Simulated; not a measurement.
# SrCd: one input, then a changed one

The cell is COD entry 2310286, as deposited and not checked against the literature; nothing was relaxed.

First run: DFT, PBE, PAW with the program's default frozen-core files, scalar-relativistic.

Command: `dft run input.yaml --threads 1 --pin off --max-ram 2048MiB --backend cpu --events-out ev --progress --plain --runs-dir out` The run took 4.3 s on 1 thread of Arm Neoverse V1, on a shared host, peak memory 0.36 GiB.

```yaml
crystal:
  lattice:
    - [4.003, 0.0, 0.0]
    - [0.0, 4.003, 0.0]
    - [0.0, 0.0, 4.003]
  atoms:
    - { symbol: Sr, position: [0.5, 0.5, 0.5] }
    - { symbol: Cd, position: [0.0, 0.0, 0.0] }
kpoints:
  mp_grid: { grid: [8, 8, 8] }
scf:
  occupations: { method: fermi_dirac, width: 0.08 }
hamiltonian:
  xc: pbe
  pseudopotentials: { kind: paw }
output:
  forces: true
  stress: true
  eigenvalues: true
  efg: { contact_densities: true }
```

Result: converged; pressure 1.29 GPa; no gap on the k mesh; 7 SCF iterations.

The input is then changed:

```diff
@@ -13,5 +13,5 @@
 hamiltonian:
   xc: pbe
-  pseudopotentials: { kind: paw }
+  pseudopotentials: { kind: nc, accuracy: standard }
 output:
   forces: true
@@ -19,3 +19,6 @@
   eigenvalues: true
   efg: { contact_densities: true }
+basis:
+  ecutwfc: "44.1 Ry"
+  xc_grid: 1
```

Task: Predict the outcome of the changed run.

Result: It was refused before any iteration. The program says:
```
Error: output.efg without hamiltonian.pseudopotentials.kind: paw|paw_fr|all_electron or hamiltonian.pseudopotentials.kind: all_electron — the all-electron EFG reconstruction needs the PAW one-centre densities; drop the efg request, or set kind: paw (paw_fr under spin-orbit coupling) (under a functional that reads the kinetic-energy density, kind: paw is refused in some combinations and carries risks of its own in the rest: see hamiltonian.xc for the refusals and hamiltonian.pseudopotentials.kind for the risks, both in the input reference; kind: paw is refused beside gw.static_remainder)
```
